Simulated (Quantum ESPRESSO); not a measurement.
Runs of Quantum ESPRESSO 7.5 on AgI. Symmetry: F-43m, No. 216, cubic system. Conventional cell: a = 6.473 Å, b = 6.473 Å, c = 6.473 Å, α = 90.00°, β = 90.00°, γ = 90.00°. I (site symmetry -43m) is surrounded by 4 Ag at 2.80 Å. Ag (site symmetry -43m) is surrounded by 4 I at 2.80 Å. Measurements of this composition are mostly on another form, of space group No. 229.

```csv
level,potentials or basis,k mesh,form of the LDA correlation,mesh quality,gap on the mesh (eV),pressure (GPa)
PBE,GBRV 1.5 PBE,"4 × 4 × 4, shifted",-,not flagged,-,2.1
PBEsol,GBRV 1.5 PBEsol,"4 × 4 × 4, shifted",-,not flagged,-,-0.5
PBE,GBRV 1.5 PBE,4 × 4 × 4,-,coarse,1.33,2.2
AM05,GBRV 1.5 PBE,"4 × 4 × 4, shifted",-,not flagged,-,0.1
WC,GBRV 1.5 PBE,"4 × 4 × 4, shifted",-,not flagged,-,(b)
LDA,GBRV 1.5 LDA,"4 × 4 × 4, shifted",PZ81,not flagged,-,-2.2
BLYP,GBRV 1.5 PBE,"4 × 4 × 4, shifted",-,not flagged,-,(c)
PBE,GBRV 1.5 PBE,10 × 10 × 10,-,not flagged,(a),2.1
```

Alike in all rows: task dielectric tensor; no spin polarisation; cell as given; cutoff (eV) 762; smearing fermi-dirac 0.05 eV.

Question: Estimate the missing entries.

Answer: (a) 1.34; (b) -0.4; (c) 4.8.

Caveats: some runs use coarse meshes; the potentials were made for another functional, which shifts forces and pressure (some runs); on a mesh that holds Γ this program's dielectric tensor can be off by some percent beyond the error of the mesh (some runs); spin-orbit coupling is left out, which moves the levels of the heavy elements (some runs); the cell is more than 3 GPa from zero pressure, which shifts response properties (some runs).

A k mesh can miss the band edges, and the runs leave out spin-orbit coupling on Ag, I.

Cost: 8 timed runs behind this (inputs of 2 atoms) took 8 to 34 min of wall time each (median 9.4 min), on one thread of Intel Xeon at 2.5 GHz (Skylake/Cascade Lake). The hosts were shared with other jobs, which can slow a run.
